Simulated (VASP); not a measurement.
GaN:

```
Ga N
1.0
     0.00000    2.13524    2.13524
     2.13524    0.00000    2.13524
     2.13524    2.13524    0.00000
Ga N
1 1
Cartesian
  0.0000 0.0000 0.0000
  2.1352 2.1352 2.1352
```

Measurements of this composition are mostly on another form, of space group No. 186.

- Program: VASP 6.6.1
- Task: single point
- Functional: PBE
- Potentials or basis: VASP PAW PBE potentials, release 64 (Ga_d, N)
- Cutoff: 520 eV
- k mesh: 11 × 11 × 11
- Occupations: fermi-dirac, width 0.05 eV
- Spin: no spin polarisation

On this cell: pressure 0.4 GPa; largest force zero by symmetry; band gap on the k mesh 0.54 eV, indirect (least direct gap 2.37 eV).

The same run follows on a disturbed copy (atoms moved at random, drawn with an rms of 0.05 Å):

```
CELL_PARAMETERS angstrom
0.00000 2.13524 2.13524
2.13524 0.00000 2.13524
2.13524 2.13524 0.00000
ATOMIC_POSITIONS crystal
Ga 0.99088 0.01270 0.00046
N 0.50396 0.47692 0.50619
```

Task: What does the disturbed cell give?

Result: The energy moves by +3.9 meV/atom; pressure 1.3 GPa; largest force 0.177 eV/Å; band gap on the k mesh 0.56 eV, indirect (least direct gap 2.33 eV).

Forces in eV/Å, atoms in the order of the input:
```
Ga  -0.130  0.075 -0.093
N    0.130 -0.075  0.093
```

Stress tensor (GPa, compression positive):
```
 1.85 -0.03  0.03
-0.03  0.80 -0.02
 0.03 -0.02  1.11
```

Caveats: an odd mesh through Γ misses points on the zone boundary, where band edges often lie.

Of two timed runs behind this (PBE single point; inputs of 2 atoms), the shorter needed 14 s of wall time and the longer 2.7 min, on one MPI rank of Intel Xeon Platinum 8375C (Ice Lake). Launch command: `mpirun -np 1 vasp_std > vasp.out`. The hosts were shared with other jobs.
